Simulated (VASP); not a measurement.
# AlGaN2 (P-4m2) in VASP: further runs, part 2 of 2

VASP 6.6.1.

**3. Relaxation of cell and atoms, PBEsol**

File INCAR:

```
ALGO = Normal
EDIFF = 1E-7
EDIFFG = -0.005
ENCUT = 600
GGA = PS
IBRION = 2
ISIF = 3
ISMEAR = 0
LASPH = T
LCHARG = F
LREAL = F
LWAVE = F
NELM = 100
NSW = 100
PREC = Accurate
SIGMA = 0.02
```

File KPOINTS:

```
k-points
0
Gamma
  8 8 6
```

File POSCAR:

```
AlGaN2
1.0
    3.1408770487      0.0000000000      0.0000000000
    0.0000000000      3.1408770487      0.0000000000
    0.0000000000      0.0000000000      4.4238379400
Al Ga N
1 1 2
Direct
    0.5000000000      0.5000000000      0.5000000000
    0.0000000000      0.0000000000      0.0000000000
    0.5000000000      0.0000000000      0.7382648100
    0.0000000000      0.5000000000      0.2617351900
```

Potentials or basis: VASP PAW PBE potentials, release 64 (Al, Ga_d, N).

Run with:

```
> cat potpaw_PBE.64/Al/POTCAR potpaw_PBE.64/Ga_d/POTCAR potpaw_PBE.64/N/POTCAR > POTCAR
> mpirun -np 1 vasp_std > vasp.out
```

OUTCAR:

```text
EDIFF = 1E-7
   EDIFFG = -0.005
   ENCUT = 600
   GGA = PS
   IBRION = 2
   ISIF = 3
   ISMEAR = 0
   LASPH = T
   LREAL = F
   NELM = 100
   NSW = 100
   PREC = Accurate

 ion  position               nearest neighbor table
   1  0.500  0.500  0.500-   3 1.89   4 1.89   3 1.89   4 1.89   2 3.13   2 3.13   2 3.13   2 3.13
                             2 3.13   2 3.13   2 3.13   2 3.13
   2  0.000  0.000  0.000-   3 1.95   4 1.95   4 1.95   3 1.95   1 3.13   1 3.13   1 3.13   1 3.13
                             1 3.13   1 3.13   1 3.13   1 3.13
   3  0.500  0.000  0.738-   1 1.89   1 1.89   2 1.95   2 1.95
   4  0.000  0.500  0.262-   1 1.89   1 1.89   2 1.95   2 1.95

  LATTYP: Found a simple tetragonal cell.
 ALAT       =     3.1408770487
 C/A-ratio  =     1.4084721788

  Lattice vectors:

[... 265 lines left out ...]
  ext. energy  EPLUGINS =         0.00000000
  ---------------------------------------------------
  free energy    TOTEN  =       -28.73119620 eV

  energy without entropy =      -28.73119620  energy(sigma->0) =      -28.73119620

 E-fermi :   5.6545     XC(G=0): -11.5493

 val. band max:        5.5426797947   @ k =   0.0000   0.0000   0.0000
 cond. band min:       8.3487514165   @ k =   0.0000   0.0000   0.0000
 fundamental gap:      2.8060716218
 Fermi energy:         5.6544896907

 k-point     1 :       0.0000    0.0000    0.0000
  band No.  band energies     occupation
      1      -9.9567      2.00000
      2      -8.4859      2.00000
      3      -7.3886      2.00000
      4      -7.3886      2.00000
      5      -7.3414      2.00000
      6      -7.1782      2.00000
[... 457 lines left out ...]
      4      -7.2813      2.00000
      5      -7.2780      2.00000
      6      -6.6126      2.00000
[... 9 lines left out ...]
     16      13.5095      0.00000
     17      14.1747      0.00000

 [... further k-points ...]
[... 5 lines left out ...]
  --------------------------------------------------------------------------------------
  -------------------------------------------------------------------------------------
  Total        0.0096471      0.0096471      0.0088655      0.0000000      0.0000000      0.0000000
  in kB        0.3543889      0.3543889      0.3256776      0.0000000      0.0000000      0.0000000
  external PRESSURE =       0.3448185 kB  Pullay stress =       0.0000000 kB
[... 19 lines left out ...]
  FREE ENERGIE OF THE ION-ELECTRON SYSTEM (eV)
  ---------------------------------------------------
  free  energy   TOTEN  =       -28.7311961951 eV

  energy  without entropy=      -28.7311961951  energy(sigma->0) =      -28.73119620

 reached required accuracy - stopping structural energy minimisation
```

OSZICAR:

```text
N       E                     dE             d eps       ncg     rms          rms(c)
DAV:   1     0.177596688183E+03    0.17760E+03   -0.14695E+04  2152   0.244E+03
DAV:   2    -0.141301550591E+02   -0.19173E+03   -0.18622E+03  2384   0.434E+02
DAV:   3    -0.324657908624E+02   -0.18336E+02   -0.18203E+02  2538   0.125E+02
[... 22 lines left out ...]
DAV:   1    -0.287311890106E+02   -0.43419E-04   -0.12721E-02  2053   0.846E-01    0.169E-02
DAV:   2    -0.287312002177E+02   -0.11207E-04   -0.21748E-04  2937   0.148E-01    0.109E-02
DAV:   3    -0.287311962316E+02    0.39861E-05   -0.12658E-05  2539   0.375E-02    0.337E-03
DAV:   4    -0.287311962216E+02    0.99694E-08   -0.20049E-06  2877   0.173E-02    0.131E-03
DAV:   5    -0.287311961951E+02    0.26508E-07   -0.10092E-07  1522   0.424E-03
   3 F= -.28731196E+02 E0= -.28731196E+02  d E =-.106272E-02
```

It took 66 s on 1 thread of Intel Xeon Platinum 8375C at 2.90GHz (Ice Lake), shared host; peak memory 0.21 GiB.

Results:

```yaml
Free_energy: -28.7312 eV
Relaxed_volume: 10.90 Å³/atom
Relaxed_cell: a = 3.141 Å, b = 3.141 Å, c = 4.421 Å, α = 90.00°, β = 90.00°, γ = 90.00°
Space_group_after_relaxing_to_0.05_Å: P-4m2 (No. 115)
Energy_gained_by_relaxing: 0.3 meV/atom
Ionic_steps: 3
Pressure_after_relaxing: 0.0 GPa
Band_gap_on_the_k_mesh: 2.81 eV, direct
```

The path:
| step | energy change (eV) | largest force (eV/Å) | pressure (GPa) | volume (Å³) |
| --- | --- | --- | --- | --- |
| 1 | 0.0000 | 0.1603 | -0.08 | 43.64 |
| 2 | -0.0010 | 0.0292 | 0.07 | 43.61 |
| 3 | -0.0011 | 0.0017 | 0.03 | 43.61 |

Final structure:
```cif
data_structure
_symmetry_space_group_name_H-M 'P 1'
_symmetry_Int_Tables_number 1
_cell_length_a 3.1408
_cell_length_b 3.1408
_cell_length_c 4.4212
_cell_angle_alpha 90.000
_cell_angle_beta 90.000
_cell_angle_gamma 90.000
_cell_volume 43.61
loop_
_atom_site_label
_atom_site_type_symbol
_atom_site_fract_x
_atom_site_fract_y
_atom_site_fract_z
_atom_site_occupancy
Al1 Al 0.50000 0.50000 0.50000 1
Ga1 Ga 0.00000 0.00000 0.00000 1
N1 N 0.50000 0.00000 0.73973 1
N2 N 0.00000 0.50000 0.26027 1
```

Levels at points of the mesh, in eV from the valence-band top:
| k point | band 9 | band 10 | band 11 | band 12 | band 13 | band 14 | band 15 | band 16 | band 17 |
| --- | --- | --- | --- | --- | --- | --- | --- | --- | --- |
| (0.00, 0.00, 0.00) | -2.35 | -2.35 | -0.22 | 0.00 | 0.00 | 2.81 | 3.45 | 7.51 | 11.20 |
| (0.50, 0.00, 0.00) | -4.47 | -2.97 | -2.89 | -0.98 | -0.70 | 7.09 | 7.09 | 7.93 | 8.30 |
| (0.50, 0.50, 0.00) | -4.97 | -2.30 | -2.28 | -2.28 | -2.27 | 3.20 | 3.20 | 6.29 | 8.66 |
| (0.00, 0.00, 0.50) | -2.56 | -1.57 | -1.57 | -1.01 | -1.01 | 5.16 | 5.32 | 7.92 | 9.16 |
| (0.50, 0.00, 0.50) | -6.24 | -0.96 | -0.87 | -0.61 | -0.58 | 5.15 | 6.51 | 9.08 | 9.37 |
| (0.50, 0.50, 0.50) | -4.37 | -4.01 | -3.28 | -3.27 | -3.27 | 6.10 | 6.10 | 8.87 | 10.79 |

Caveat: the PAW data sets were made with another functional, which shifts forces and pressure a little. A k mesh can miss the band edges.

**4. Single point, PBEsol**

File INCAR:

```
SYSTEM = AlGaN2
  PREC = Accurate
  ENCUT = 520
  EDIFF = 1E-7
  ISMEAR = 0
  SIGMA = 0.01
  LREAL = .FALSE.
  LASPH = .TRUE.
  NELM = 100
  ALGO = Fast
  ISIF = 2
  LWAVE = .FALSE.
  LCHARG = .TRUE.
  GGA = PS
  LELF = .TRUE.
  LVHAR = .TRUE.
  NBANDS = 21
```

File KPOINTS:

```
regular mesh
0
G
  8 8 6
  0 0 0
```

File POSCAR:

```
AlGaN2
1.0
    3.1425811716      0.0000000000      0.0000000000
    0.0000000000      3.1425811716      0.0000000000
    0.0000000000      0.0000000000      4.4232051954
Al Ga N
1 1 2
Direct
    0.5000000000      0.5000000000      0.5000000000
    0.0000000000      0.0000000000      0.0000000000
    0.5000000000      0.0000000000      0.7396430021
    0.0000000000      0.5000000000      0.2603569979
```

Run with:

```
> cat potpaw_PBE.64/Al/POTCAR potpaw_PBE.64/Ga_d/POTCAR potpaw_PBE.64/N/POTCAR > POTCAR
> mpirun -np 1 vasp_std > vasp.out
```

Run time: 33 s. Hardware: 1 thread of Intel Xeon Platinum 8375C at 2.90GHz (Ice Lake), shared host; peak memory 0.19 GiB.

It converged, with:

```yaml
Free_energy: -28.7278 eV
Pressure: -0.1 GPa
Largest_force: 0.011 eV/Å
Band_gap_on_the_k_mesh: 2.79 eV, direct
```

Forces on the atoms (eV/Å):
```
Al   0.000  0.000  0.000
Ga   0.000  0.000  0.000
N    0.000  0.000  0.011
N    0.000  0.000 -0.011
```

Levels at points of the mesh, in eV from the valence-band top:
| k point | band 10 | band 11 | band 12 | band 13 | band 14 | band 15 | band 16 | band 17 |
| --- | --- | --- | --- | --- | --- | --- | --- | --- |
| (0.00, 0.00, 0.00) | -2.34 | -0.22 | 0.00 | 0.00 | 2.79 | 3.45 | 7.50 | 11.18 |
| (0.50, 0.00, 0.00) | -2.96 | -2.89 | -0.98 | -0.70 | 7.07 | 7.08 | 7.92 | 8.29 |
| (0.50, 0.50, 0.00) | -2.30 | -2.28 | -2.28 | -2.27 | 3.20 | 3.20 | 6.28 | 8.65 |
| (0.00, 0.00, 0.50) | -1.57 | -1.57 | -1.00 | -1.00 | 5.15 | 5.31 | 7.90 | 9.15 |
| (0.50, 0.00, 0.50) | -0.96 | -0.87 | -0.61 | -0.58 | 5.14 | 6.49 | 9.08 | 9.36 |
| (0.50, 0.50, 0.50) | -4.00 | -3.28 | -3.26 | -3.26 | 6.10 | 6.10 | 8.84 | 10.78 |

Caveat: the PAW data sets were made with another functional, which shifts forces and pressure a little. A k mesh can miss the band edges.

**5. The runs side by side**

| task | cell | cutoff (eV) | smearing | gap on the mesh (eV) | pressure (GPa) | largest force (eV/Å) |
| --- | --- | --- | --- | --- | --- | --- |
| single point | P-4m2, 10.92 Å³/atom | 520 | gaussian 0.02 eV | 2.79 | -0.1 | 0.01 |
| relaxation of cell and atoms | relaxed | 600 | gaussian 0.02 eV | 2.81 | 0.0 | - |
| single point | P-4m2, 10.92 Å³/atom | 520 | gaussian 0.01 eV | 2.79 | -0.1 | 0.01 |

Alike in all rows: level PBEsol; potentials or basis VASP PAW PBE potentials, release 64 (Al, Ga_d, N); no spin polarisation; k mesh 8 × 8 × 6.

Caveats: the PAW data sets were made with another functional, which shifts forces and pressure a little.

Total energies depend on the potentials used, so only differences within one code and one set of settings carry meaning.
